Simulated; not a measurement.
**Cd: from pressures at one cell to lattice constants**

```
CELL_PARAMETERS angstrom
2.97887 0.00000 0.00000
-1.48944 2.57978 0.00000
0.00000 0.00000 5.61765
ATOMIC_POSITIONS crystal
Cd 0.33333 0.66667 0.25000
Cd 0.66667 0.33333 0.75000
```

The cell is COD entry 9008490, as deposited and not checked against the literature; nothing was relaxed.

All-electron LAPW, scalar-relativistic.

Settings: a Γ-centred 14×14×7 k mesh, Fermi–Dirac smearing of 0.05 eV, basis error target 0.25 meV/atom, no spin polarisation.

With PBE, a Birch–Murnaghan fit over five volumes gives V0 = 22.86 Å³/atom, B0 = 43.5 GPa and B0′ = 6.36. At the listed cell (21.59 Å³/atom) the functionals give these pressures:

```
functional  P (GPa)
       PBE     3.00
       LDA    -4.28
    PBEsol    -1.45
    r²SCAN     0.64
```

Question: Taking the stiffness at this cell, B = B0 + B0′P = 62.5 GPa, to hold for all functionals, estimate each one's zero-pressure volume for this shape.

Answer: Murnaghan's form from the cell, V0 = V (1 − B0′P/B)^(−1/B0′), gives LDA 20.39, PBEsol 21.12, r²SCAN 21.82 Å³/atom, against 22.86 for PBE; in length, LDA -3.7 %, PBEsol -2.6 %, r²SCAN -1.6 % from PBE. Each functional's own stiffness differs, by 20 to 30 % at times, and the shifts of volume are uncertain by as much.

Question: A second PBEsol run at V/V(cell) = 1.04 gives -3.27 GPa. Use both PBEsol points to improve its estimate.

Answer: The mean modulus over that step is −ΔP/Δln V = 46 GPa. A Murnaghan curve with the same B0′ through both points has B0 = 62 GPa and V0 = 21.04 Å³/atom, which replaces the first estimate of 21.12.

Question: A second r²SCAN run at V/V(cell) = 1.04 gives -1.49 GPa. Use both r²SCAN points to improve its estimate.

Answer: The mean modulus over that step is −ΔP/Δln V = 54 GPa. A Murnaghan curve with the same B0′ through both points has B0 = 57 GPa and V0 = 21.82 Å³/atom, which confirms the first estimate of 21.82.

Cost: 18 timed runs behind this (inputs of 2 atoms) needed 11 to 32 s of wall time each (median 24 s), on one thread of Arm Neoverse V1 or Arm Neoverse V2 (where recorded). Launch command of the longest: `dft run input.yaml --threads 1 --pin off --max-ram 3072MiB --backend cpu --events-out ev --progress --plain --runs-dir out`. Some hosts were shared, and the program was a development build.
